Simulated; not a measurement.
**RuB₂: strain energy, fitted**

RuB₂, Pmmn, a = 2.852 Å, b = 4.623 Å, c = 4.023 Å. The structure is a COD entry; whether it is the stable form wasn't checked. The program: PBEsol, PAW, 420 eV, Γ-centred 12×8×10 mesh on 6 atoms, Gaussian smearing 0.10 eV; no spin polarisation. Series: biaxial strain in the a-b plane, c and atoms relaxed; x is the strain in per cent. y is the free energy over the unstrained cell, V0 = 8.841 Å³/atom.

```
x (%) y (meV/atom)
 -4.5             ?
 -3.0         34.94
 -1.5          8.38
  0.0          0.00
  1.5          7.72
  3.0         29.61
  4.5         63.77
```

Task: Fit y = c2 x² + c3 x³ to the other rows, turn c2 into a modulus, and predict the missing energy.

Result: Least squares on the rows shown. y = 3.5876 x² − 0.097634 x³. In eV per unit strain² c2 is 35.88; M is the biaxial modulus (E = M V0 ε²): 35.88 × 160.2 / (8.841) = 650 GPa. At x = -4.5 the fit asked for gives 81.55 meV/atom. The run gave 81.92 meV/atom, so the fit is 0.37 meV/atom too low, 0.45 % of the span of the series, against an rms of 0.03 meV/atom on the fitted rows. The row lies outside the fitted range. With a term in x⁴ added, a fit to the same known rows predicts 81.77 meV/atom, which recovers part of the miss; the known rows don't hold the rest.

Wall time of the runs with 6 atoms in the input, where recorded: PBEsol single point, 8.7 s; PBEsol cell relaxation (6 runs), 54 to 92 s each. They ran on one thread of Intel Xeon Platinum 8488C (Sapphire Rapids). The times give a sense of scale, and aren't a controlled comparison. The hosts were shared, and the program was a development build.
